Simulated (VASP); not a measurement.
# KNbO3: elastic constants with LDA

The system is KNbO3.

```
Nb K O
1.0
     4.02918    0.00000    0.00000
     0.00000    4.02918    0.00000
     0.00000    0.00000    4.02918
Nb K O
1 1 3
Direct
  0.50000 0.50000 0.50000
  0.00000 0.00000 0.00000
  0.50000 0.50000 0.00000
  0.50000 0.00000 0.50000
  0.00000 0.50000 0.50000
```

Measurements of this composition are mostly on another form, of space group No. 38.

| Quantity | Value |
| --- | --- |
| Program | VASP 6.6.1 |
| Task | elastic constants |
| Functional | LDA |
| Potentials or basis | VASP PAW LDA potentials, release 64 (Nb_sv, K_sv, O) |
| Cutoff | 600 eV |
| k mesh | 5 × 5 × 5 |
| Occupations | gaussian, width 0.02 eV |
| Spin | no spin polarisation |
| Ions in elastic constants | relaxed |
| Further INCAR settings | ALGO = Normal; EDIFF = 1e-08; IBRION = 6; POTIM = 0.015; NSW = 1; ISIF = 3 |

* Relaxed volume: 12.37 Å³/atom
* Relaxed cell: a = 3.954 Å, b = 3.954 Å, c = 3.954 Å, α = 90.00°, β = 90.00°, γ = 90.00°
* Space group after relaxing (to 0.05 Å): Pm-3m (No. 221)
* Elastic constants C11, C12, C44: 453, 81, 96 GPa
* Voigt bulk modulus: 205 GPa
* Highest phonon frequency at Γ, LO-TO splitting left out: 512 cm⁻¹
* Most unstable mode: 176i cm⁻¹

Step by step:
| step | energy change (eV) | largest force (eV/Å) | pressure (GPa) | volume (Å³) |
| --- | --- | --- | --- | --- |
| 1 | 0.0000 | 0.0000 | -10.16 | 65.41 |
| 2 | 0.0639 | 0.0000 | 15.75 | 57.87 |
| 3 | -0.1195 | 0.0000 | -0.17 | 61.88 |
| 4 | -0.1195 | 0.0000 | 0.06 | 61.81 |
| 5 | -0.1195 | 0.0000 | -0.06 | 61.85 |
| 6 | -0.1195 | 0.0000 | 0.00 | 61.83 |

Final structure:
```cif
data_structure
_symmetry_space_group_name_H-M 'P 1'
_symmetry_Int_Tables_number 1
_cell_length_a 3.9543
_cell_length_b 3.9543
_cell_length_c 3.9543
_cell_angle_alpha 90.000
_cell_angle_beta 90.000
_cell_angle_gamma 90.000
_cell_volume 61.83
loop_
_atom_site_label
_atom_site_type_symbol
_atom_site_fract_x
_atom_site_fract_y
_atom_site_fract_z
_atom_site_occupancy
Nb1 Nb 0.50000 0.50000 0.50000 1
K1 K 0.00000 0.00000 0.00000 1
O1 O 0.50000 0.50000 0.00000 1
O2 O 0.50000 0.00000 0.50000 1
O3 O 0.00000 0.50000 0.50000 1
```

Phonon frequencies in cm⁻¹ (negative: imaginary):
```csv
q point,frequencies
"(0.000, 0.000, 0.000)",-176 -176 -176 1 1 1 186 186 186 223 223 223 512 512 512
```

Elastic tensor in Voigt notation (GPa, in the Cartesian axes of the cell as first typed):
```
453  81  81   0   0   0
 81 453  81   0   0   0
 81  81 453   0   0   0
  0   0   0  96   0   0
  0   0   0   0  96   0
  0   0   0   0   0  96
```

Clamped-ion elastic tensor (GPa):
```
453  81  81   0   0   0
 81 453  81   0   0   0
 81  81 453   0   0   0
  0   0   0  96   0   0
  0   0   0   0  96   0
  0   0   0   0   0  96
```

It took 3.8 min on 1 thread of Intel(R) Xeon(R) 6975P-C (Granite Rapids), with other jobs on the host, peak memory 0.25 GiB.

Caveat: some modes are imaginary.
